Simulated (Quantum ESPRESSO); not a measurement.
**SiS2: equation of state with PBEsol**

The system is SiS2.

```
CELL_PARAMETERS angstrom
-2.77961 2.77961 4.33698
2.77961 -2.77961 4.33698
2.77961 2.77961 -4.33698
ATOMIC_POSITIONS crystal
S 0.65799 0.62500 0.53299
S 0.37500 0.90799 0.03299
S 0.87500 0.34201 0.96701
S 0.09201 0.12500 0.46701
Si 0.00000 0.00000 0.00000
Si 0.75000 0.25000 0.50000
```

The cell comes from a database or a generator and needn't be the stable form of this composition.

| Item | Value |
| --- | --- |
| Program | Quantum ESPRESSO 7.5 |
| Task | equation of state |
| Functional | PBEsol |
| Potentials or basis | GBRV 1.5 PBEsol |
| Cutoff | 612 eV |
| Density cutoff | 4898 eV |
| k mesh | 7 × 7 × 7 |
| Occupations | fermi-dirac, width 0.05 eV |
| Spin | no spin polarisation |
| Mixing beta | 0.5 |
| Most SCF iterations | 120 |
| SCF threshold | 1.2e-09 Ry |

```yaml
Equilibrium_volume: 22.36 Å³/atom
Bulk_modulus_at_fixed_shape_and_positions: 78 GPa
Pressure_derivative_of_the_bulk_modulus: 4.4
```

Energy against volume, from the lowest point:
| volume (Å³/atom) | energy (meV/atom) |
| --- | --- |
| 20.999 | 22.74 |
| 21.446 | 9.90 |
| 21.892 | 2.51 |
| 22.339 | 0.00 |
| 22.786 | 1.88 |
| 23.233 | 7.71 |
| 23.679 | 17.07 |

All runs of the series together: 7.2 min on 2 threads of AMD EPYC 7R43 64-Core Processor (Zen 3) (shared host).

Caveat: the cell was scaled at fixed shape and fractional positions, which overstates the stiffness of a crystal with free parameters, most of all of layers and chains.
